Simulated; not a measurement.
Structure: a 4-atom cell of AlAgS2 started from a crystallographic database, at its r2SCAN minimum. Al is surrounded by 6 S at 2.38–2.46 Å; Ag is surrounded by 4 S at 2.42–2.71 Å; S is surrounded by 3 Al at 2.38 Å and 1 Ag at 2.42 Å; S is surrounded by 3 Al at 2.46 Å and 3 Ag at 2.71 Å.

Space group P3m1 (No. 156). a = 3.517 Å, b = 3.517 Å, c = 6.853 Å, α = 90.00°, β = 90.00°, γ = 120.00°
```tsv
atom	site	symmetry	x	y	z
Al	1a	3m.	0.0000	0.0000	0.0083
Ag	1b	3m.	0.3333	0.6667	0.5431
S	1b	3m.	0.3333	0.6667	0.1892
S	1c	3m.	0.6667	0.3333	0.8044
```

The questions ask for values computed with an electronic-structure code on this geometry. The values are computed, non-magnetic, and not measurements.

Q: Is there a gap with r2SCAN, and of what kind?

A: r2SCAN gives an indirect gap of 2.33 eV, from Γ–M (0.30 of the way from Γ) to Γ; the least direct gap is 2.40 eV at Γ.

Q: How does the gap change from r2SCAN to LDA (12×12×4)?

A: LDA gives an indirect gap of 1.59 eV, from Γ–M (0.30 of the way from Γ) to Γ; the least direct gap is 1.67 eV at Γ. The gap differs by -0.74 eV from r2SCAN's.

Q: How does the gap change from r2SCAN to PBE (12×12×4)?

A: With PBE the valence top lies at Γ–M (0.30 of the way from Γ) and the conduction bottom at Γ, 1.78 eV higher; the smallest vertical gap, at Γ, is 1.86 eV. The gap differs by -0.55 eV from r2SCAN's.

Q: How does the gap change from r2SCAN to PBE0 (6×6×4)?

A: With PBE0 the valence top lies at Γ–M (0.30 of the way from Γ) and the conduction bottom at Γ, 3.54 eV higher; the smallest vertical gap, at Γ, is 3.62 eV. The gap differs by +1.21 eV from r2SCAN's.

Q: Estimate the gap with Hartree-Fock on 6×6×4.

A: Hartree-Fock gives an indirect gap of 9.42 eV, from Γ–M (0.30 of the way from Γ) to L–M (0.50 of the way from L); the least direct gap is 9.65 eV at Γ. The gap differs by +7.09 eV from r2SCAN's.

Q: Order these levels by the gap that they give, smallest first.
A. LDA
B. DDH-PBE0
C. Hartree-Fock
D. HSE06
E. PBE
F. r2SCAN
G. PBE0

A: A (1.59 eV), E (1.78 eV), F (2.33 eV), B (2.67 eV), D (2.86 eV), G (3.54 eV), C (9.42 eV).

Q: How strongly does the crystal screen a field with clamped ions (r2SCAN)?

A: The clamped-ion dielectric constant comes out as 6.47 along x and y, 7.49 along z. Born charges, averaged over directions: Al +3.20, Ag +1.13, S -2.43 to -1.91 e.

Q: How do the levels compare, in gap and in cost?

A: r2SCAN covers 50 % of the step from PBE to HSE06, while HSE06 needs about 9 times r2SCAN's cost (on a coarser mesh). Among these functionals the gap stays indirect.

Where an edge lies off the special points, it is a point of the mesh or the k point where a search put PBE's edge or least direct gap, reused for the other functionals, whose own edges may lie a little apart; PBE's own value is read along its path and can be a few hundredths of an eV high.

The meshes of the hybrids are coarse, so their gaps aren't converged to the digits shown.

Set aside, since their points miss a band edge that the other levels read or their mesh is too coarse: LC-ωPBE.

Run times: 13 timed runs behind this (inputs of 4 atoms) took 4.3 s to 3.5 min of wall time each (median 77 s), on 2 threads (processor not recorded). Of these: LDA single point, 4.3 s; PBE band structure, 5.7 s; r2SCAN single point, 8.3 s; r2SCAN relaxation, 36 s; PBE0 single point, 77 s; HSE06 single point, 80 s. Launch command: `dft run input.yaml --threads 2 --pin off --max-ram 2211MiB --backend cpu --events-out ev --progress --plain --runs-dir out`. The times give a sense of scale, and aren't a controlled comparison. The program was a development build.
